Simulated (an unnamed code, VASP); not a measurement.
# Two plane-wave programs on Al2O3

```
Al O
1.0
     2.39880    1.38495    4.46271
    -2.39880    1.38495    4.46271
     0.00000   -2.76990    4.46271
Al O
4 6
Direct
  0.69320 0.69320 0.69320
  0.30680 0.30680 0.30680
  0.50000 0.50000 0.50000
  0.00000 0.00000 0.00000
  0.10797 0.39604 0.72036
  0.27964 0.89203 0.60396
  0.60396 0.27964 0.89203
  0.39604 0.72036 0.10797
  0.72036 0.10797 0.39604
  0.89203 0.60396 0.27964
```

Measurements of this composition are mostly on another form, of space group No. 167.

Alike in both runs: task band structure; functional r2SCAN; k mesh 5 × 5 × 5; occupations fermi-dirac, width 0.05 eV; no spin polarisation.

|  | VASP | unnamed code |
| --- | --- | --- |
| version | VASP 6.6.1 | unnamed code |
| potentials or method | VASP PAW PBE potentials, release 64 (Al, O) | unnamed-code PAW |
| plane-wave cutoff (eV) | 520 | 500 |
| valence electrons in the cell | 48 | 48 |

```tsv
	VASP	unnamed code	unnamed code less VASP
gap on the k mesh at the Fermi level (eV)	6.95	6.94	-0.015
least direct gap on the mesh (eV)	6.97	6.95	-0.015
gap along the band path (eV)	6.94	6.93	-0.019
pressure (GPa)	0.4	0.8	+0.43
largest component of the traceless stress (GPa)	0.05	0.06	+0.007
rms of the force components (eV/Å)	0.010	0.020	+0.0099
```

Atom by atom the forces differ by 0.010 eV/Å (rms over components).

Caveats: the PAW data sets were made with another functional, which shifts forces and pressure a little (VASP); the PAW data sets come from PBE, with cores solved anew for the run's functional, which leaves a small shift of forces and pressure (unnamed code). r2SCAN opens gaps a little over a GGA but as a rule still falls short of measured ones.

Run times:

|  | VASP | unnamed code |
| --- | --- | --- |
| wall time | not given | 14 s |
| run on | 1 core | 4 threads |
| processor | Intel Xeon Platinum 8375C (Ice Lake) | Arm Neoverse V1 |
| launch command | `mpirun -np 1 vasp_std > vasp.out` | `dft run input.yaml --threads 4 --pin off --max-ram 11264MiB --backend cpu --events-out ev --progress --plain --runs-dir out` |

Each run was timed once on a shared host, so it is rough. A run may also have computed things that aren't shown. The unnamed code was a development build.
